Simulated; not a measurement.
Crystal: Ba2NF.

```xyz
4
Lattice="4.1082 0.0000 0.0000 0.0000 4.1082 0.0000 0.0000 0.0000 5.5988" Properties=species:S:1:pos:R:3 pbc="T T T"
Ba    2.0541    2.0541    2.7994
Ba    0.0000    0.0000    0.0000
F     2.0541    2.0541    0.0000
N     0.0000    0.0000    2.7994
```

The cell comes from a database or a generator and needn't be the stable form of this composition.

Base run:

* Program: an electronic-structure code
* Functional: RPBE
* Potentials or basis: built-in PAW
* Cutoff: 420 eV (not typed: the program's choice for these potentials)
* k mesh: 5 × 5 × 4
* Occupations: fermi-dirac, width 0.05 eV
* Spin: no spin polarisation

Its results: band gap on the k mesh none (metal or under the smearing width); pressure 1.2 GPa.

Task: The run is repeated on the same cell with these changes: functional from RPBE to PBEsol. What comes out?

Result: Band gap on the k mesh none (metal or under the smearing width); pressure -3.6 GPa.

PBEsol binds more tightly than RPBE, so the same cell stands under less pressure.

Caveats: spin-orbit coupling is left out, which moves the levels of the heavy elements; the PAW data sets come from PBE, with cores solved anew for the run's functional, which leaves a small shift of forces and pressure.

Wall-clock times with 4 atoms in the input: PBEsol band structure, 4.3 s; RPBE band structure, 4.3 s. They ran on 2 threads of Arm Neoverse V2. The times give a sense of scale, and aren't a controlled comparison. The hosts were shared, so the times are rough. The program was a development build.
